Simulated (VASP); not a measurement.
The system is ScAg.

```
Sc Ag
1.0
     3.43706    0.00000    0.00000
     0.00000    3.43706    0.00000
     0.00000    0.00000    3.43706
Sc Ag
1 1
Direct
  0.50000 0.50000 0.50000
  0.00000 0.00000 0.00000
```

* Program: VASP 6.6.1
* Task: relaxation of cell and atoms
* Functional: PBE
* Dispersion: D3(BJ)
* Potentials or basis: VASP PAW PBE potentials, release 64 (Sc_sv, Ag)
* Cutoff: 600 eV
* k mesh: 12 × 12 × 12
* Occupations: gaussian, width 0.1 eV
* Spin: no spin polarisation

At the start: pressure -3.8 GPa; volume 20.30 Å³/atom.

Task: How do energy, volume and symmetry change on relaxing?

Result: Over 3 steps the energy falls by 11.4 meV/atom and the volume is 19.38 Å³/atom (-4.5 %); space group Pm-3m (No. 221, to 0.05 Å).

Step by step:
```tsv
step	energy change (eV)	largest force (eV/Å)	pressure (GPa)	volume (Å³)
1	0.0000	0.0000	-3.84	40.60
2	-0.0159	0.0000	2.45	37.81
3	-0.0229	0.0000	-0.02	38.77
```

Final structure:
```xyz
2
Lattice="3.3844 0.0000 0.0000 0.0000 3.3844 0.0000 0.0000 0.0000 3.3844" Properties=species:S:1:pos:R:3 pbc="T T T"
Sc    1.6922    1.6922    1.6922
Ag    0.0000    0.0000    0.0000
```

Caveat: pairwise dispersion overbinds metals, which lowers pressure and volume.

Time and hardware: the PBE+D3(BJ) cell relaxation behind this (2 atoms in its input) took 87 s (wall time) on one MPI rank of Intel Xeon Platinum 8559C (Emerald Rapids). Command: `mpirun -np 1 vasp_std > vasp.out`. The host was shared with other jobs, which can slow a run.
